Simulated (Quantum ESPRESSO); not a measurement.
# ZrSiO4 (Zircon) (I4_1/amd) in Quantum ESPRESSO: reference runs

Aim: a first look at ZrSiO4 (Zircon) with PBE, on the cell as given and on a disturbed one.

All numbers are computed with Quantum ESPRESSO 7.5; they aren't measurements. Logs are shortened: lines on timing, memory, paths and dates and some standing lists are left out, and cuts for length are marked.

**1. The crystal as given**

Symmetry: I4_1/amd, No. 141, tetragonal system. The conventional cell has a = 6.607 Å, b = 6.607 Å, c = 5.982 Å, α = 90.00°, β = 90.00°, γ = 90.00°. Zr (site symmetry -4m2) is surrounded by 8 O at 2.13 to 2.27 Å. Si (site symmetry -4m2) is surrounded by 4 O at 1.62 Å. Around O (site symmetry m) lie 1 Si at 1.62 Å.

**2. Single point, PBE**

pw.in reads:

```
&CONTROL
  calculation = 'scf'
  prefix = 'pwscf'
  outdir = './tmp'
  pseudo_dir = './pseudo'
  tprnfor = .true.
  tstress = .true.
  disk_io = 'nowf'
/
&SYSTEM
  ibrav = 0
  nat = 12
  ntyp = 3
  ecutwfc = 55
  ecutrho = 440
  nbnd = 52
  occupations = 'smearing'
  smearing = 'fd'
  degauss = 0.00367493
/
&ELECTRONS
  conv_thr = 2.4d-09
  electron_maxstep = 120
  mixing_beta = 0.5
/
ATOMIC_SPECIES
Zr    91.2240 Zr_pbe_v1.uspp.F.UPF
Si    28.0850 Si.pbe-n-rrkjus_psl.1.0.0.UPF
O     15.9990 O.pbe-n-kjpaw_psl.0.1.UPF
CELL_PARAMETERS angstrom
  -3.3035000000    3.3035000000    2.9910000000
   3.3035000000   -3.3035000000    2.9910000000
   3.3035000000    3.3035000000   -2.9910000000
ATOMIC_POSITIONS crystal
Zr     0.0000000000    0.0000000000    0.0000000000
Zr     0.7500000000    0.2500000000    0.5000000000
Si     0.5000000000    0.5000000000    0.0000000000
Si     0.2500000000    0.7500000000    0.5000000000
O      0.6797000000    0.4958000000    0.8161000000
O      0.2458000000    0.9297000000    0.3161000000
O      0.6797000000    0.8636000000    0.1839000000
O      0.6136000000    0.9297000000    0.6839000000
O      0.0703000000    0.3864000000    0.3161000000
O      0.5042000000    0.3203000000    0.1839000000
O      0.0703000000    0.7542000000    0.6839000000
O      0.1364000000    0.3203000000    0.8161000000
K_POINTS automatic
6 6 6 0 0 0
```

Potentials or basis: SSSP 1.3 efficiency PBE.

Command:

```console
$ OMP_NUM_THREADS=1 mpirun -n 2 pw.x -nk 2 -in pw.in > pw.out
```

pw.out:

```text
This program is part of the open-source Quantum ESPRESSO suite
     for quantum simulation of materials; please cite
         "P. Giannozzi et al., J. Phys.:Condens. Matter 21 395502 (2009);
         "P. Giannozzi et al., J. Phys.:Condens. Matter 29 465901 (2017);
         "P. Giannozzi et al., J. Chem. Phys. 152 154105 (2020);
     in publications or presentations arising from this work. More details at

     file O.pbe-n-kjpaw_psl.0.1.UPF: wavefunction(s)  2P renormalized
     Message from routine setup:
     using ibrav=0 with symmetry is DISCOURAGED, use correct ibrav instead

     K-points division:     npool     =       2
     Subspace diagonalization in iterative solution of the eigenvalue problem:
     a serial algorithm will be used

     G-vector sticks info
     --------------------
     sticks:   dense  smooth     PW     G-vecs:    dense   smooth      PW
     Sum        3475    1743    541               137193    48619    8579

     Using Slab Decomposition

     bravais-lattice index     =            0
     lattice parameter (alat)  =      10.4828  a.u.
     unit-cell volume          =     881.0928 (a.u.)^3
     number of atoms/cell      =           12
     number of atomic types    =            3
     number of electrons       =        80.00
     number of Kohn-Sham states=           52
     kinetic-energy cutoff     =      55.0000  Ry
     charge density cutoff     =     440.0000  Ry
     scf convergence threshold =      2.4E-09
     mixing beta               =       0.5000
     number of iterations used =            8  plain     mixing
     Exchange-correlation= SLA  PW   PBX  PBC
                           (   1   4   3   4   0   0   0)

     celldm(1)=  10.482838  celldm(2)=   0.000000  celldm(3)=   0.000000
     celldm(4)=   0.000000  celldm(5)=   0.000000  celldm(6)=   0.000000

     crystal axes: (cart. coord. in units of alat)
               a(1) = (  -0.595517   0.595517   0.539183 )
               a(2) = (   0.595517  -0.595517   0.539183 )
               a(3) = (   0.595517   0.595517  -0.539183 )

     reciprocal axes: (cart. coord. in units 2 pi/alat)
               b(1) = (  0.000000  0.839606  0.927329 )
               b(2) = (  0.839606  0.000000  0.927329 )
               b(3) = (  0.839606  0.839606  0.000000 )

     PseudoPot. # 1 for Zr read from file:
     Zr_pbe_v1.uspp.F.UPF
     Pseudo is Ultrasoft + core correction, Zval = 12.0
     Generated by new atomic code, or converted to UPF format
     Using radial grid of  887 points,  6 beta functions with:
                l(1) =   0
                l(2) =   0
                l(3) =   1
                l(4) =   1
                l(5) =   2
                l(6) =   2
     Q(r) pseudized with  6 coefficients,  rinner =    1.200   1.200   1.200
                                                       1.200   1.200

     PseudoPot. # 2 for Si read from file:
     Si.pbe-n-rrkjus_psl.1.0.0.UPF
     Pseudo is Ultrasoft + core correction, Zval =  4.0
     Generated using "atomic" code by A. Dal Corso  v.5.1
     Using radial grid of 1141 points,  6 beta functions with:
                l(1) =   0
                l(2) =   0
                l(3) =   1
                l(4) =   1
                l(5) =   2
                l(6) =   2
     Q(r) pseudized with 0 coefficients

     PseudoPot. # 3 for O  read from file:
     O.pbe-n-kjpaw_psl.0.1.UPF
     Pseudo is Projector augmented-wave + core cor, Zval =  6.0
     Generated using "atomic" code by A. Dal Corso  v.5.0.99 svn rev. 10869
     Shape of augmentation charge: BESSEL
     Using radial grid of 1095 points,  4 beta functions with:
                l(1) =   0
                l(2) =   0
                l(3) =   1
                l(4) =   1
     Q(r) pseudized with 0 coefficients

     atomic species   valence    mass     pseudopotential
     Zr               12.00    91.22400     Zr( 1.00)
     Si                4.00    28.08500     Si( 1.00)
     O                 6.00    15.99900     O ( 1.00)

     16 Sym. Ops., with inversion, found ( 8 have fractional translation)

   Cartesian axes

     site n.     atom                  positions (alat units)
         1        Zr     tau(   1) = (   0.0000000   0.0000000   0.0000000  )
         2        Zr     tau(   2) = (   0.0000000   0.5955172   0.2695916  )
         3        Si     tau(   3) = (   0.0000000   0.0000000   0.5391833  )
         4        Si     tau(   4) = (   0.5955172   0.0000000   0.2695916  )
         5        O      tau(   5) = (   0.3764860   0.5955172   0.1937825  )
         6        O      tau(   6) = (   0.5955172  -0.2190312   0.4633741  )
         7        O      tau(   7) = (   0.2190312  -0.0000000   0.7329657  )
         8        O      tau(   8) = (   0.5955172   0.2190312   0.4633741  )
         9        O      tau(   9) = (   0.3764860  -0.0000000   0.0758092  )
        10        O      tau(  10) = (   0.0000000   0.2190312   0.3454008  )
        11        O      tau(  11) = (   0.8145484  -0.0000000   0.0758092  )
        12        O      tau(  12) = (   0.5955172   0.3764860  -0.1937825  )

     number of k points=    30  Fermi-Dirac smearing, width (Ry)=  0.0037
                       cart. coord. in units 2pi/alat
        k(    1) = (   0.0000000   0.0000000   0.0000000), wk =   0.0092593
        k(    2) = (   0.1399344   0.1399344   0.0000000), wk =   0.0370370
        k(    3) = (   0.2798688   0.2798688   0.0000000), wk =   0.0370370
        k(    4) = (  -0.4198032  -0.4198032   0.0000000), wk =   0.0185185
        k(    5) = (   0.1399344   0.0000000   0.1545548), wk =   0.0740741
        k(    6) = (   0.2798688   0.1399344   0.1545548), wk =   0.1481481
[... 22 lines left out ...]
        k(   29) = (  -0.6996720  -0.1399344  -0.0000000), wk =   0.0370370
        k(   30) = (  -0.8396063  -0.8396063  -0.9273285), wk =   0.0092593

     Dense  grid:   137193 G-vectors     FFT dimensions: (  72,  72,  72)

     Smooth grid:    48619 G-vectors     FFT dimensions: (  60,  60,  50)

     Check: negative core charge=   -0.000001

     Initial potential from superposition of free atoms

     starting charge      79.9946, renormalised to      80.0000

     negative rho (up, down):  1.217E-01 0.000E+00
     Starting wfcs are   66 randomized atomic wfcs
     Checking if some PAW data can be deallocated...

     Self-consistent Calculation

     iteration #  1     ecut=    55.00 Ry     beta= 0.50
     Davidson diagonalization with overlap
     ethr =  1.00E-02,  avg # of iterations =  2.2

     negative rho (up, down):  1.258E-01 0.000E+00

     total energy              =    -554.82749021 Ry
     estimated scf accuracy    <       3.55490879 Ry

     iteration #  2     ecut=    55.00 Ry     beta= 0.50
     Davidson diagonalization with overlap
     ethr =  4.44E-03,  avg # of iterations =  2.0
[... 37 lines left out ...]
     negative rho (up, down):  1.313E-01 0.000E+00

     total energy              =    -556.07534080 Ry
     estimated scf accuracy    <       0.00024258 Ry

     iteration #  7     ecut=    55.00 Ry     beta= 0.50
     Davidson diagonalization with overlap
     c_bands:  1 eigenvalues not converged
     ethr =  3.03E-07,  avg # of iterations =  5.7

     negative rho (up, down):  1.313E-01 0.000E+00

     total energy              =    -556.07543781 Ry
     estimated scf accuracy    <       0.00003715 Ry

     iteration #  8     ecut=    55.00 Ry     beta= 0.50
     Davidson diagonalization with overlap
     ethr =  4.64E-08,  avg # of iterations =  2.0
[... 24 lines left out ...]
     iteration # 11     ecut=    55.00 Ry     beta= 0.50
     Davidson diagonalization with overlap
     ethr =  1.14E-11,  avg # of iterations =  3.7

     negative rho (up, down):  1.313E-01 0.000E+00

     End of self-consistent calculation

          k = 0.0000 0.0000 0.0000 (  6129 PWs)   bands (ev):

   -39.4411 -39.4126 -17.7223 -17.7223 -17.6016 -17.5544 -17.4359 -17.4359
   -10.8661  -9.9883  -9.0990  -8.9049  -8.5394  -8.5394  -8.3527  -8.3527
     0.7702   2.3448   2.4167   2.9156   2.9156   3.5830   4.0780   4.1144
     5.0536   5.0874   5.0874   5.2031   5.7380   5.7380   6.5765   6.5765
     7.3146   7.3146   7.3582   7.4914   7.5991   7.6068   7.6068   8.1557
    13.1274  13.4938  13.5836  13.5836  14.4215  14.6141  14.6994  14.8708
    14.8708  15.3339  16.5308  17.7332
[... 83 lines left out ...]
   -39.4304 -39.4233 -17.7429 -17.6999 -17.6178 -17.5555 -17.4633 -17.4261
   -10.0802 -10.0180  -9.3347  -8.9098  -8.6858  -8.6634  -8.6358  -8.5999
     1.5833   2.5665   2.8963   3.3265   3.6009   3.7364   4.1682   4.3939
     4.4964   4.8114   5.2059   5.4203   5.6115   5.9404   6.1869   6.2109
     6.5086   6.5643   6.6332   6.8729   7.2211   7.4801   7.5274   7.7136
    12.9650  13.1762  14.0039  14.0086  14.3786  14.5264  15.2338  15.4705
    15.8869  16.5470  17.3384  17.7380

          k = 0.1399-0.1399 0.3091 (  6066 PWs)   bands (ev):

   -39.4375 -39.4162 -17.7397 -17.7110 -17.5939 -17.5777 -17.4513 -17.4214
   -10.4614  -9.9514  -9.2223  -9.1034  -8.5918  -8.5880  -8.4471  -8.4133
     1.4267   1.5286   2.9434   3.1621   3.3801   3.6096   4.3971   4.7986
     4.8059   4.9052   5.1200   5.4039   5.5922   5.7599   6.0171   6.0989
     6.4596   7.0469   7.0533   7.1263   7.3756   7.7443   7.7727   8.0332
    13.0629  13.4199  13.7564  13.8721  14.5534  14.5614  15.0831  15.2832
    15.6696  16.0509  16.1416  17.6813

          k =-0.4198-0.0000-0.4637 (  6076 PWs)   bands (ev):
[... 181 lines left out ...]
   -39.4268 -39.4268 -17.7439 -17.7439 -17.5810 -17.5810 -17.4186 -17.4186
   -10.3935 -10.3935  -9.0540  -9.0540  -8.4557  -8.4557  -8.4465  -8.4465
     1.3416   1.3416   3.2043   3.2043   3.3950   3.3950   4.5282   4.5282
     5.0805   5.0805   5.2966   5.2966   6.2842   6.2842   6.3716   6.3716
     6.6217   6.6217   6.8000   6.8000   7.0393   7.0393   7.3910   7.3910
    13.6457  13.6457  14.0135  14.0135  14.0843  14.0843  14.8474  14.8474
    15.7081  15.7081  17.6607  17.6607

     the Fermi energy is    11.1510 ev

!    total energy              =    -556.07544662 Ry
     estimated scf accuracy    <          1.7E-09 Ry
     smearing contrib. (-TS)   =      -0.00000000 Ry
     internal energy E=F+TS    =    -556.07544662 Ry

     The total energy is F=E-TS. E is the sum of the following terms:
     one-electron contribution =    -117.50046709 Ry
     hartree contribution      =     107.19328641 Ry
     xc contribution           =    -108.71430466 Ry
     ewald contribution        =    -361.01373491 Ry
     one-center paw contrib.   =     -76.04022638 Ry

     convergence has been achieved in  11 iterations

     negative rho (up, down):  1.313E-01 0.000E+00

     Forces acting on atoms (cartesian axes, Ry/au):

     atom    1 type  1   force =     0.00000000    0.00000000    0.00000000
     atom    2 type  1   force =    -0.00000000   -0.00000000   -0.00000000
     atom    3 type  2   force =    -0.00000000    0.00000000    0.00000000
     atom    4 type  2   force =     0.00000000   -0.00000000   -0.00000000
     atom    5 type  3   force =    -0.01363576   -0.00000000    0.00880173
     atom    6 type  3   force =     0.00000000   -0.01363576    0.00880173
     atom    7 type  3   force =     0.01363576   -0.00000000    0.00880173
     atom    8 type  3   force =    -0.00000000    0.01363576    0.00880173
     atom    9 type  3   force =    -0.01363576    0.00000000   -0.00880173
     atom   10 type  3   force =     0.00000000    0.01363576   -0.00880173
     atom   11 type  3   force =     0.01363576   -0.00000000   -0.00880173
     atom   12 type  3   force =     0.00000000   -0.01363576   -0.00880173

     Total force =     0.045905     Total SCF correction =     0.000077

     Computing stress (Cartesian axis) and pressure

     negative rho (up, down):  1.313E-01 0.000E+00
          total   stress  (Ry/bohr**3)                   (kbar)     P=       67.04
   0.00043996  -0.00000000  -0.00000000           64.72       -0.00       -0.00
  -0.00000000   0.00043996  -0.00000000           -0.00       64.72       -0.00
  -0.00000000  -0.00000000   0.00048727           -0.00       -0.00       71.68

=------------------------------------------------------------------------------=
   JOB DONE.
=------------------------------------------------------------------------------=
```

It took 2.8 min on 2 MPI ranks of Arm Neoverse V1, shared host; peak memory 0.8 GiB.

What came out:

```
Free energy            : -7565.7919 eV
Pressure               : 6.7 GPa
Largest force          : 0.417 eV/Å
Band gap on the k mesh : 4.74 eV, indirect (least direct gap 4.97 eV)
```

Forces in eV/Å, atoms in the order of the input:
```
Zr   0.000  0.000  0.000
Zr   0.000  0.000  0.000
Si   0.000  0.000  0.000
Si   0.000  0.000  0.000
O   -0.351  0.000  0.226
O    0.000 -0.351  0.226
O    0.351  0.000  0.226
O    0.000  0.351  0.226
O   -0.351  0.000 -0.226
O    0.000  0.351 -0.226
O    0.351  0.000 -0.226
O    0.000 -0.351 -0.226
```

Stress tensor (GPa, compression positive):
```
6.47 0.00 0.00
0.00 6.47 0.00
0.00 0.00 7.17
```

Levels at points of the mesh, in eV from the valence-band top:
```
              k point  band 38  band 39  band 40  band 41  band 42  band 43
   (0.00, 0.00, 0.00)    -0.55    -0.55     0.00     4.97     5.34     5.43
  (0.00, 0.00, -0.50)    -0.94    -0.61    -0.61     4.78     4.78     5.77
  (0.00, -0.50, 0.00)    -0.83    -0.26    -0.18     4.92     5.14     5.83
(-0.50, -0.50, -0.50)    -1.12    -0.76    -0.76     5.49     5.49     5.86
```

A k mesh can miss the band edges. A hybrid or GW would open this gap; PBE tends to underestimate it.

**3. Single point, PBE (atoms moved at random, drawn with an rms of 0.05 Å)**

pw.in reads:

```
&CONTROL
  calculation = 'scf'
  prefix = 'pwscf'
  outdir = './tmp'
  pseudo_dir = './pseudo'
  tprnfor = .true.
  tstress = .true.
  disk_io = 'nowf'
/
&SYSTEM
  ibrav = 0
  nat = 12
  ntyp = 3
  ecutwfc = 55
  ecutrho = 440
  nbnd = 52
  occupations = 'smearing'
  smearing = 'fd'
  degauss = 0.00367493
/
&ELECTRONS
  conv_thr = 2.4d-09
  electron_maxstep = 120
  mixing_beta = 0.5
/
ATOMIC_SPECIES
Zr    91.2240 Zr_pbe_v1.uspp.F.UPF
Si    28.0850 Si.pbe-n-rrkjus_psl.1.0.0.UPF
O     15.9990 O.pbe-n-kjpaw_psl.0.1.UPF
CELL_PARAMETERS angstrom
  -3.3035000000    3.3035000000    2.9910000000
   3.3035000000   -3.3035000000    2.9910000000
   3.3035000000    3.3035000000   -2.9910000000
ATOMIC_POSITIONS crystal
Zr    -0.0043350000   -0.0054710000   -0.0051360000
Zr     0.7365340000    0.2457940000    0.4979030000
Si     0.4939430000    0.4950700000    0.0008520000
Si     0.2448250000    0.7485000000    0.5057020000
O      0.6840790000    0.4956770000    0.8170620000
O      0.2470650000    0.9354880000    0.3193990000
O      0.6797340000    0.8643690000    0.1844980000
O      0.6316680000    0.9356840000    0.7000570000
O      0.0750980000    0.3899110000    0.3249850000
O      0.5085060000    0.3242490000    0.1921320000
O      0.0608900000    0.7516320000    0.6930440000
O      0.1452920000    0.3300620000    0.8298920000
K_POINTS automatic
6 6 6 0 0 0
```

Potentials or basis: SSSP 1.3 efficiency PBE.

Command:

```console
$ OMP_NUM_THREADS=1 mpirun -n 2 pw.x -nk 2 -in pw.in > pw.out
```

Run time: 9.2 min. Hardware: 2 MPI ranks of Arm Neoverse V1, shared host; peak memory 1.2 GiB.

Results (log left out):

```yaml
Free_energy: -7565.3915 eV
Pressure: 6.6 GPa
Largest_force: 3.317 eV/Å
Band_gap_on_the_k_mesh: 4.80 eV, indirect (least direct gap 5.08 eV)
```

Forces on the atoms (eV/Å):
```
Zr   1.150  0.660  0.000
Zr  -0.507  0.936  0.604
Si  -0.016  1.362  2.507
Si   0.361  0.774  1.322
O    0.719  0.042 -0.988
O    0.109  1.187 -0.902
O    0.008  0.128 -0.187
O    0.176 -2.942 -1.523
O   -0.283 -0.051 -0.359
O   -0.210  0.143 -0.144
O   -1.265  0.029  1.270
O   -0.242 -2.269 -1.600
```

Stress tensor (GPa, compression positive):
```
5.82 0.00 1.27
0.00 7.31 1.01
1.27 1.01 6.76
```

Levels at points of the mesh, in eV from the valence-band top:
```
              k point  band 37  band 38  band 39  band 40  band 41  band 42  band 43  band 44
   (0.00, 0.00, 0.00)    -0.58    -0.55    -0.49     0.00     5.08     5.38     5.48     5.56
  (0.00, 0.00, -0.50)    -0.96    -0.88    -0.66    -0.54     4.83     4.98     5.72     5.79
  (0.00, -0.50, 0.00)    -0.90    -0.80    -0.25    -0.15     5.05     5.25     5.82     5.95
(-0.50, -0.50, -0.50)    -1.10    -1.05    -0.80    -0.73     5.55     5.73     5.76     5.82
  (-0.50, 0.50, 0.00)    -0.91    -0.80    -0.68    -0.56     4.83     4.98     5.72     5.78
  (-0.50, 0.00, 0.50)    -0.95    -0.81    -0.29    -0.19     4.99     5.35     5.81     5.93
  (0.00, 0.50, -0.50)    -0.92    -0.88    -0.30    -0.15     5.05     5.22     5.91     6.03
   (0.50, 0.00, 0.00)    -0.91    -0.83    -0.25    -0.16     5.03     5.24     5.78     5.97
```

A k mesh can miss the band edges.
